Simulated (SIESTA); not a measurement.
The system is MoSeS.

```
Mo Se S
1.0
    19.39874    0.00000    0.00000
     0.00000    1.62448    2.81398
     0.00000   -1.62448    2.81398
Mo Se S
2 2 2
Cartesian
  9.6994 0.0000 1.8739
  0.0000 0.0000 3.1287
  8.0200 0.0000 3.7496
  11.3787 0.0000 3.7496
  17.8682 0.0000 1.2528
  1.5306 0.0000 1.2528
```

The cell comes from a database or a generator and needn't be the stable form of this composition.

* Program: SIESTA 5.4.2
* Task: single point
* Functional: PBEsol
* Potentials or basis: PseudoDojo 0.4 standard (PBEsol files)
* Basis: DZP (energy shift 0.003 Ry; two zetas on semicore shells)
* Grid cutoff: 800 Ry
* Energy shift: 0.003 Ry
* k mesh: 2 × 9 × 9
* Occupations: fermi-dirac, width 0.05 eV
* Spin: no spin polarisation

On this cell: largest force 0.623 eV/Å; band gap on the k mesh 0.70 eV, direct.

The same run follows on a disturbed copy (atoms moved at random, drawn with an rms of 0.05 Å):

```
Mo Se S
1.0
    19.39874    0.00000    0.00000
     0.00000    1.62448    2.81398
     0.00000   -1.62448    2.81398
Mo Se S
2 2 2
Direct
  0.50168 0.32062 0.33866
  0.99878 0.55551 0.55389
  0.41259 0.65721 0.66232
  0.58606 0.66400 0.66390
  0.92267 0.23417 0.21367
  0.08148 0.23264 0.21290
```

What changes?

The energy moves by +17.1 meV/atom; largest force 1.982 eV/Å; band gap on the k mesh 0.72 eV, direct.

Forces on the atoms (eV/Å):
```
Mo  -1.370  0.486 -0.093
Mo   1.884  0.576  0.218
Se   0.074 -0.179  0.145
Se   1.295 -0.306 -0.052
S   -1.066 -0.332 -0.152
S   -0.817 -0.244 -0.066
```

Stress tensor (GPa, compression positive):
```
 2.04 -0.08 -0.20
-0.08 -0.50  0.04
-0.20  0.04 -0.30
```

Caveats: the basis of atomic orbitals isn't converged, which shifts pressures, moduli and gaps; an odd mesh through Γ misses points on the zone boundary, where band edges often lie (some runs).

Timing: two timed runs behind this (PBEsol single point; inputs of 6 atoms) needed 1.9 min of wall time each, on one thread of Arm Neoverse V2. Launch command of the longer: `siesta MoSeS.fdf > MoSeS.out 2>&1`. The hosts were shared with other jobs.
